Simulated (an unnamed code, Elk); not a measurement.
# Bi2Te3: Fourier components of the all-electron density

```
CELL_PARAMETERS angstrom
2.19300 1.26613 10.16567
-2.19300 1.26613 10.16567
0.00000 -2.53226 10.16567
ATOMIC_POSITIONS crystal
Bi 0.40000 0.40000 0.40000
Bi 0.60000 0.60000 0.60000
Te 0.00000 0.00000 0.00000
Te 0.20950 0.20950 0.20950
Te 0.79050 0.79050 0.79050
```

Atom numbers follow the list: Bi1, Bi2, Te3, Te4, Te5.

The cell is COD entry 9011962, as deposited and not checked against the literature; nothing was relaxed.

No spin–orbit coupling, which matters for the heavy atoms here.

The calculation used Elk 11.2.3 with local patches, DFT, PBE, all-electron APW+lo, Dirac cores, scalar-relativistic bands.

Sampling and basis: a Γ-centred 7×7×7 k mesh, Fermi–Dirac smearing of 0.0272 eV, R·Kmax = 8 on the mean sphere radius, lmax = 10, no spin polarisation; the unnamed code's LAPW agrees with Elk's plain run of this crystal within 0.15 eV in the gap (where the two part, Elk's levels and gaps are left out).

|F| is in electrons for the cell listed above (5 atoms), for atoms at rest (no thermal factor, no anomalous dispersion); h k l refer to that cell's reciprocal vectors, one member of each set of equal d and |F|.

| h k l | count | d (Å) | sin θ/λ (1/Å) | F modulus (e) |
| --- | --- | --- | --- | --- |
| 1 1 1 | 2 | 10.1657 | 0.049 | 30.99 |
| 2 2 2 | 2 | 5.0828 | 0.098 | ? |
| 0 0 1 | 6 | 3.7693 | 0.133 | 53.18 |
| 0 1 1 | 6 | 3.6858 | 0.136 | 12.37 |
| 2 1 1 | 6 | 3.3998 | 0.147 | 28.00 |
| 3 3 3 | 2 | 3.3886 | 0.148 | 7.48 |
| 2 2 1 | 6 | 3.2243 | 0.155 | 277.56 |
| 2 2 3 | 6 | 2.8630 | 0.175 | 3.28 |
| 3 2 3 | 6 | 2.6907 | 0.186 | 48.53 |
| 4 4 4 | 2 | 2.5414 | 0.197 | 2.04 |
| 3 4 3 | 6 | 2.3781 | 0.210 | 247.42 |
| 4 4 3 | 6 | 2.2394 | 0.223 | 97.30 |
| 1 0 -1 | 6 | 2.1930 | 0.228 | 255.56 |
| 2 1 0 | 12 | 2.1437 | 0.233 | 26.53 |
| 5 5 5 | 2 | 2.0331 | 0.246 | 220.45 |
| 3 1 2 | 12 | 2.0136 | 0.248 | 71.87 |
| 5 4 4 | 6 | 1.9959 | 0.251 | 66.69 |
| 1 1 -1 | 6 | 1.8955 | 0.264 | 48.25 |
| 5 5 4 | 6 | 1.8897 | 0.265 | ? |
| 0 0 2 | 6 | 1.8846 | 0.265 | 11.90 |
| 0 2 2 | 6 | 1.8429 | 0.271 | 27.75 |
| 4 2 3 | 12 | 1.8411 | 0.272 | 10.62 |
| 3 1 1 | 6 | 1.8133 | 0.276 | 236.90 |
| 3 3 1 | 6 | 1.7410 | 0.287 | 4.06 |
| 6 5 5 | 6 | 1.7036 | 0.293 | ? |
| 4 2 2 | 6 | 1.6999 | 0.294 | 42.55 |
| 6 6 6 | 2 | 1.6943 | 0.295 | 84.60 |
| 3 5 4 | 12 | 1.6603 | 0.301 | 2.76 |
| 5 6 6 | 6 | 1.6221 | 0.308 | 7.77 |
| 4 4 2 | 6 | 1.6121 | 0.310 | 218.11 |

Q: Fill in the row 5 5 4.

A: |F| = 1.66 e.

Q: Fill in the row 6 5 5.

A: |F| = 108.86 e.

Q: Fill in the row 2 2 2.

A: |F| = 82.80 e.

Q: What is F(000)?

A: The number of electrons in the cell, 322.

Wall-clock times with 5 atoms in the input: unnamed code, 98 s on 2 threads of AMD EPYC 7B13 (Zen 3). The times give a sense of scale. The hosts were shared, and the unnamed code was a development build.
